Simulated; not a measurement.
Hf₂S: equilibrium cell

Method: plane-wave DFT with PAW (420 eV, 500 eV for r²SCAN). Each run relaxes cell and atoms to zero pressure from this start:

```
Hf S
1.0
     3.37427    0.00000    0.00000
    -1.68714    2.92221    0.00000
     0.00000    0.00000   11.71741
Hf S
4 2
Direct
  0.66667 0.33333 0.89981
  0.33333 0.66667 0.39981
  0.66667 0.33333 0.60019
  0.33333 0.66667 0.10019
  0.00000 0.00000 0.75000
  0.00000 0.00000 0.25000
```

| Quantity | Value |
| --- | --- |
| Γ-centred k-mesh | 12×12×4 |
| occupation rule | Gaussian smearing, 0.1 eV |
| spin treatment | unpolarised |

Lengths are those of the conventional cell, space group P6_3/mmc.

| functional | a (Å) | c (Å) | volume (Å³/atom) | gap on mesh (eV) |
| --- | --- | --- | --- | --- |
| LDA | 3.319 | 11.563 | 18.39 | metal |
| PBEsol | 3.346 | 11.665 | 18.85 | metal |
| PBE | 3.388 | 11.805 | 19.56 | metal |
| r2SCAN | 3.382 | 11.740 | 19.38 | metal |

Cost: 4 runs of about 17 core-minutes in all, on Intel Xeon Processor @ 2.70GHz (shared hosts).